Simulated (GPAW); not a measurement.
# CuF2 (I4/mmm) in GPAW: notebook

The runs below take CuF2 through single point, with LDA, PBEsol.

Program: GPAW 26.7.0. These are calculated values, not measurements. Logs are shortened: lines on timing, memory, paths and dates and some standing lists are left out, and cuts for length are marked. The log counts tension as positive stress, the text compression.

**1. The structure**

It takes space group I4/mmm (No. 139, tetragonal). The conventional cell has a = 3.733 Å, b = 3.733 Å, c = 11.934 Å, α = 90.00°, β = 90.00°, γ = 90.00°. Cu (site symmetry 4/mmm) has 4 F at 1.87 Å as nearest neighbours. F (site symmetry mmm) has 2 Cu at 1.87 Å as nearest neighbours.

The cell comes from a database or a generator and needn't be the stable form of this composition.

**2. Single point, LDA**

Contents of run.py:

```python
from ase import Atoms
from ase.dft.bandgap import bandgap
from ase.io import write
from ase.units import GPa
from gpaw import GPAW, PW

atoms = Atoms(['Cu', 'F', 'F'],
              cell=[[-1.866399, 1.866399, 5.966931],
                    [1.866399, -1.866399, 5.966931],
                    [1.866399, 1.866399, -5.966931]],
              scaled_positions=[[0.0, 0.0, 0.0],
                                [0.0, 0.5, 0.5],
                                [0.5, 0.0, 0.5]],
              pbc=True)

calc = GPAW(mode=PW(600),
            xc='LDA',
            kpts={'size': (8, 8, 8), 'gamma': True},
            occupations={'name': 'fermi-dirac', 'width': 0.05},
            nbands=25,
            maxiter=120,
            txt='gpaw.txt')
atoms.calc = calc
energy = atoms.get_potential_energy()
forces = atoms.get_forces()
stress = atoms.get_stress()
calc.write('gs.gpw')
write('result.traj', atoms)
print(f'Energy: {energy:.6f} eV')
print('Forces (eV/A):')
print(forces.round(4))
print('Stress (GPa):', (stress / GPa).round(3))
print('Fermi level:', round(calc.get_fermi_level(), 4), 'eV')
print(f'Gap: {bandgap(calc)[0]:.4f} eV, direct: {bandgap(calc, direct=True)[0]:.4f} eV')
```

Potentials or basis: the program's PAW data sets (release 1.2.1) made for this functional, pw.

Command:

```
$ OMP_NUM_THREADS=1 python run.py
```

gpaw.txt:

```text
__  _  _
 | _ |_)|_||  |
 |__||  | ||/\| - 26.7.0

Input parameters:
  mode=PW(ecut=600.0),
  kpts=MonkhorstPack(size=(8, 8, 8), gamma=True),
  maxiter=120,
  nbands=25,
  occupations=Occupations(name='fermi-dirac', width=0.05),
  xc=XC(name='LDA')

Diagonalizing LCAO Hamiltonian
Converting LCAO to pw mode

        F
       Cu   F

Atoms  # Å, Bohr magnetons
|   | symbol |        x |        y |        z |    initial magnetic moments |
|---|--------|----------|----------|----------|-----------------------------|
| 0 |     Cu | 0.000000 | 0.000000 | 0.000000 | ( 0.0000,  0.0000,  0.0000) |
| 1 |      F | 1.866399 | 0.000000 | 0.000000 | ( 0.0000,  0.0000,  0.0000) |
| 2 |      F | 0.000000 | 1.866399 | 0.000000 | ( 0.0000,  0.0000,  0.0000) |

Unit cell  # Å
| periodic |         x |         y |         z |  lengths |     angles |
|----------|-----------|-----------|-----------|----------|------------|
|      yes | -1.866399 |  1.866399 |  5.966931 | 6.524658 | 146.756376 |
|      yes |  1.866399 | -1.866399 |  5.966931 | 6.524658 | 146.756376 |
|      yes |  1.866399 |  1.866399 | -5.966931 | 6.524658 |  47.724644 |

Number of symmetries: 16
Symmetry operations  # r_c * U_cc + t_c -> r_c
|    | kind |            matrix            |
|----|------|------------------------------|
|  0 |  σ   |  1, 1, 1,  0, 0,-1,  0,-1, 0 |
|  1 |  C4  |  1, 1, 1,  0, 0,-1, -1, 0, 0 |
|  2 |  E   |  1, 0, 0,  0, 1, 0,  0, 0, 1 |
|  3 |  σ   |  1, 0, 0,  0, 1, 0, -1,-1,-1 |
|  4 |  σ   |  0, 1, 0,  1, 0, 0,  0, 0, 1 |
|  5 |  C2  |  0, 1, 0,  1, 0, 0, -1,-1,-1 |
|  6 |  C2  |  0, 0, 1, -1,-1,-1,  1, 0, 0 |
|  7 |  S4  |  0, 0, 1, -1,-1,-1,  0, 1, 0 |
|  8 |  C4  |  0, 0,-1,  1, 1, 1,  0,-1, 0 |
|  9 |  σ   |  0, 0,-1,  1, 1, 1, -1, 0, 0 |
| 10 |  σ   |  0,-1, 0, -1, 0, 0,  1, 1, 1 |
| 11 |  C2  |  0,-1, 0, -1, 0, 0,  0, 0,-1 |
| 12 |  C2  | -1, 0, 0,  0,-1, 0,  1, 1, 1 |
| 13 |  i   | -1, 0, 0,  0,-1, 0,  0, 0,-1 |
| 14 |  S4  | -1,-1,-1,  0, 0, 1,  1, 0, 0 |
| 15 |  C2  | -1,-1,-1,  0, 0, 1,  0, 1, 0 |

BZ-sampling:
  Number of BZ points: 512
  Number of IBZ points: 59

  Monkhorst-Pack size: [8, 8, 8]
  Monkhorst-Pack shift: [0.0625, 0.0625, 0.0625]

K-points  # in reciprocal-cell coordinates
|     |                                coordinates |     weight |
|-----|--------------------------------------------|------------|
|   0 | (  0.00000000,   0.00000000,   0.00000000) | 0.00195312 |
|   1 | (  0.12500000,  -0.12500000,   0.00000000) | 0.00781250 |
|   2 | (  0.12500000,  -0.12500000,   0.12500000) | 0.00781250 |
|   3 | (  0.12500000,   0.00000000,   0.00000000) | 0.01562500 |
|   4 | (  0.12500000,   0.12500000,  -0.12500000) | 0.00390625 |
|   5 | (  0.25000000,  -0.25000000,   0.00000000) | 0.00781250 |
|   6 | (  0.25000000,  -0.25000000,   0.12500000) | 0.01562500 |
|   7 | (  0.25000000,  -0.25000000,   0.25000000) | 0.00781250 |
|   8 | (  0.25000000,  -0.12500000,   0.00000000) | 0.03125000 |
|   9 | (  0.25000000,  -0.12500000,   0.12500000) | 0.01562500 |
| ... |                                            |            |
|  58 | (  0.50000000,   0.50000000,   0.50000000) | 0.00195312 |

Plane wave coefficients: 2812
Cutoff: 600.0 eV

Spin-components: 1 (collinear spins)
Bands:           25
Projectors:      16
Spin-degeneracy: 2
Datatype:        complex128

Parallelization:
  kpt:    1
  domain: 1
  band:   1

Density:
  Valence electrons: 25.0
  Components: 1
  Grid points: [40 40 40]
  Charge: 0.0  # |e|

Potential:
  Grid points: [40 40 40]

species:
  Cu:
    name:    Copper
    Z:       29.0
    valence: 11
    core:    18
    charge:  0.0  # [|e|]
    compensation charges:
      type: gauss
      rc: 0.33  # [Å]
      lmax: 2
    cutoffs:
      filter: 2.06  # [Å]
      core: 2.43  # [Å]
    projectors
    | kind |    occ | energy [eV] | rcut [Å] |
    |------|--------|-------------|----------|
    |   4s |  1.000 |      -4.857 |    1.164 |
    |   4p |  0.000 |      -0.783 |    1.164 |
    |   3d | 10.000 |      -5.324 |    1.058 |
    |    s |        |      22.354 |    1.164 |
    |    p |        |      26.429 |    1.164 |
    |    d |        |      21.887 |    1.058 |

    Using partial waves for Cu as LCAO basis

  F:
    name:    Fluorine
    Z:       9.0
    valence: 7
    core:    2
    charge:  0.0  # [|e|]
    compensation charges:
      type: gauss
      rc: 0.20  # [Å]
      lmax: 2
    cutoffs:
      filter: 1.14  # [Å]
      core: 0.74  # [Å]
    projectors
    | kind |    occ | energy [eV] | rcut [Å] |
    |------|--------|-------------|----------|
    |   2s |  2.000 |     -29.647 |    0.635 |
    |   2p |  5.000 |     -11.293 |    0.635 |
    |    s |        |      -2.435 |    0.635 |
    |    p |        |      15.918 |    0.635 |
    |    d |        |       0.000 |    0.635 |

    Using partial waves for F as LCAO basis

Reference energy: -50349.014632  # eV

eigensolver:
  PPCG
  Converge bands: occupied
  niter=2

density mixing:
  MSR1-Mixer
  Pratt-step length: 0.05
  Maximum mixing coefficient: 0.75
  Old densities: 10
  SVD Regularization: 0.005
  Good broyden scale: 1.0
  Trust region scale: 1.0
  Backstep threshold: 4.0
  History deletion threshold: 6.0
  Fourier metric: weight=20.0, sigma=0.015

occupation numbers:
  Fermi-Dirac:
    width: 0.0500  # eV

poisson solver:
  ecut: 4800.0  # eV

xc functional:
  name: None

convergence criteria:
- Maximum [total energy] change in last 3 cyles: 0.0005 eV / valence electron
- Maximum integral of absolute [dens]ity change: 0.0001 electrons / valence electron
- Maximum integral of absolute [eigenst]ate change: 4e-08 eV^2 / valence electron
maximum number of iterations: 120

SCF iterations
|iter     | |      energy | eigst |  dens |
|---------|-|-------------|-------|-------|
|iter:   1| |  -16.232887 | -0.31 |       |
|iter:   2| |  -15.166398 | -1.53 | -1.03 |
|iter:   3| |  -13.069527 | -0.63 | -1.10 |
|iter:   4| |  -12.971244 | -2.47 | -1.51 |
|iter:   5| |  -12.928085 | -2.75 | -1.74 |
|iter:   6| |  -12.927921 | -4.53 | -2.75 |
|iter:   7| |  -12.927889c| -5.52 | -3.10 |
|iter:   8| |  -12.927883c| -6.19 | -3.83 |
|iter:   9| |  -12.927883c| -7.94c| -4.35c|

Converged in 9 steps
Energy contributions relative to reference atoms: (reference = -50349.014632)

Energy contributions:
  Kinetic:           1.773761
  Coulomb:          -4.877394
  Zero:              0.434890
  External:          0.000000
  Xc:              -10.253412
  Entropy:          -0.011456
  Spinorbit:         0.000000
  ----------------------------
  Free energy:     -12.933611
  Extrapolated:    -12.927883

dipole moment: (-4.055930, -4.055930, -48.533495)  # |e|*Ang

Fermi level: -3.410
Eigenvalues  # (at kpt = [0.000, 0.000, 0.000])
| band index |      eig [eV] | occ [0-2] |
|------------|---------------|-----------|
|          0 |       -25.562 |     2.000 |
|        ... |               |           |
|          5 |        -5.944 |     2.000 |
|          6 |        -5.733 |     2.000 |
|          7 |        -5.733 |     2.000 |
|          8 |        -5.371 |     2.000 |
|          9 |        -4.973 |     2.000 |
|         10 |        -4.973 |     2.000 |
[... 8 lines left out ...]
|         19 |        11.672 |     0.000 |
|         20 |        12.105 |     0.000 |
|        ... |               |           |
|         24 |        15.738 |     0.000 |

No gap
No difference between direct/indirect transitions

Forces  # eV/Ang
|        x |        y |        z |
|----------|----------|----------|
|  0.00000 |  0.00000 | -0.00000 |  # Cu   0
| -0.00000 |  0.00000 |  0.00000 |  # F    1
|  0.00000 | -0.00000 |  0.00000 |  # F    2

Stress tensor  # eV/Ang^3
|        x |         y |         z |
|----------|-----------|-----------|
| 0.025092 |  0.000000 |  0.000000 |
| 0.000000 |  0.025092 | -0.000000 |
| 0.000000 | -0.000000 |  0.001421 |

# Writing to gs.gpw (mode='')
```

It took 2.3 min on 1 thread of Arm Neoverse V2, shared host; peak memory 0.29 GiB.

Results:

* Free energy: -12.9336 eV
* Pressure: -2.8 GPa
* Band gap on the k mesh: none (metal or under the smearing width)

Stress tensor (GPa, compression positive):
```
-4.02  0.00  0.00
 0.00 -4.02  0.00
 0.00  0.00 -0.23
```

Levels at points of the mesh, in eV from the Fermi level:
| k point | band 11 | band 12 | band 13 | band 14 | band 15 | band 16 |
| --- | --- | --- | --- | --- | --- | --- |
| (0.00, 0.00, 0.00) | -1.56 | -1.53 | -1.37 | 3.78 | 7.66 | 8.40 |
| (0.50, 0.00, 0.50) | -0.72 | -0.49 | -0.23 | 6.82 | 7.21 | 8.87 |
| (0.50, 0.50, 0.00) | -0.48 | -0.48 | 1.71 | 7.64 | 8.87 | 9.82 |
| (0.50, 0.50, 0.50) | -1.56 | -1.53 | -1.36 | 4.42 | 5.58 | 11.26 |

Caveat: with these Cu and Au data sets, volumes or pressures lay over 1.5 % or 2 GPa off other programs in two to four cells of ten; the cutoff is short for stress and forces, so pressures can be off by a GPa or more; an odd number of electrons without spin polarisation forces a metal; a magnetic or distorted state may lie lower; the run has no spin polarisation; semilocal functionals often make such compounds metallic where correlation or magnetic order opens a gap, which also shifts bond lengths; the program warned that so skewed a cell can give wrong results.

**3. Single point, PBEsol**

Changes to run.py since step 2:

```diff
@@ -4,3 +4,5 @@
 from ase.units import GPa
-from gpaw import GPAW, PW
+from gpaw import GPAW, PW, setup_paths
+
+setup_paths.insert(0, '.')
 
@@ -16,3 +18,3 @@
 calc = GPAW(mode=PW(600),
-            xc='LDA',
+            xc='PBEsol',
             kpts={'size': (8, 8, 8), 'gamma': True},
```

Potentials or basis: PAW data sets generated in the run's folder for this functional, pw.

Command:

```
$ gpaw-setup -f PBEsol Cu F
$ OMP_NUM_THREADS=1 python run.py
```

Wall time 2.3 min (1 thread of Arm Neoverse V2, shared host); peak memory 0.3 GiB.

Results (log left out):

```
Free energy            : -11.9079 eV
Pressure               : -0.3 GPa
Band gap on the k mesh : none (metal or under the smearing width)
```

Stress tensor (GPa, compression positive):
```
-0.33  0.00  0.00
 0.00 -0.33  0.00
 0.00  0.00 -0.20
```

Levels at points of the mesh, in eV from the Fermi level:
| k point | band 10 | band 11 | band 12 | band 13 | band 14 | band 15 | band 16 | band 17 |
| --- | --- | --- | --- | --- | --- | --- | --- | --- |
| (0.00, 0.00, 0.00) | -1.60 | -1.60 | -1.51 | -1.40 | 3.73 | 7.66 | 8.21 | 12.51 |
| (0.50, 0.00, 0.50) | -1.39 | -0.78 | -0.54 | -0.23 | 6.78 | 7.11 | 8.89 | 9.37 |
| (0.50, 0.50, 0.00) | -0.63 | -0.54 | -0.54 | 1.71 | 7.64 | 8.86 | 9.72 | 10.95 |
| (0.50, 0.50, 0.50) | -1.60 | -1.60 | -1.51 | -1.39 | 4.44 | 5.40 | 11.35 | 12.04 |

Caveat: with these Cu and Au data sets, volumes or pressures lay over 1.5 % or 2 GPa off other programs in two to four cells of ten; the cutoff is short for stress and forces, so pressures can be off by a GPa or more; an odd number of electrons without spin polarisation forces a metal; a magnetic or distorted state may lie lower; the run has no spin polarisation; semilocal functionals often make such compounds metallic where correlation or magnetic order opens a gap, which also shifts bond lengths; the program warned that so skewed a cell can give wrong results. With open d or f shells a metallic result of PBEsol can be an artefact of self-interaction; +U or a hybrid may open a gap.
